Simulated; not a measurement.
Pb, fcc: geometry optimisation

Level of theory: DFT, PBEsol, plane waves (420 eV) with PAW, scalar-relativistic. (PAW data from PBE, frozen cores regenerated.)

k-point mesh 11×11×11, Fermi-Dirac smearing 0.1 eV, no spin polarisation. Cell and atoms relax.

Starting structure:

```yaml
crystal:
  lattice:
    - [0.0, 2.47525, 2.47525]
    - [2.47525, 0.0, 2.47525]
    - [2.47525, 2.47525, 0.0]
  atoms:
    - { symbol: Pb, position: [0.0, 0.0, 0.0] }
hamiltonian:
  xc: pbesol
  pseudopotentials:
    kind: paw
    paw:
      Pb: "pseudopotentials/Pb.paw"
basis:
  ecutwfc: 420
  fft_grid_basis: typed
kpoints:
  mp_grid: { grid: [11, 11, 11], shift: [0, 0, 0] }
magnetization:
  spin_polarized: false
scf:
  occupations: { method: fermi_dirac, width: 0.1 }
relax:
  max_steps: 60
  f_tol: 0.01
  cell: {}
```

Q: What cell does the relaxation end in?

A: Fm-3m with a = 4.927 Å; 29.90 Å³ per atom against 30.33 at the start (-1.4 %).

Q: How much energy does the relaxation gain?

A: 0.8 meV per atom.

Path of the relaxation (the plane waves are chosen anew near the end, which can shift the energy a little):

```json
{"step": "0", "E − E(final) (meV/atom)": "0.81", "V (Å³/atom)": "30.331", "P (GPa)": "-0.62", "max force (eV/Å)": "0.000"}
{"step": "1", "E − E(final) (meV/atom)": "-0.06", "V (Å³/atom)": "29.902", "P (GPa)": "0.03", "max force (eV/Å)": "0.000"}
{"step": "2", "E − E(final) (meV/atom)": "0.00", "V (Å³/atom)": "29.902", "P (GPa)": "0.03", "max force (eV/Å)": "0.000"}
```

A run of the PBEsol relaxation behind this took 1.8 s (wall time) on 4 threads (processor not recorded). The program was a development build.
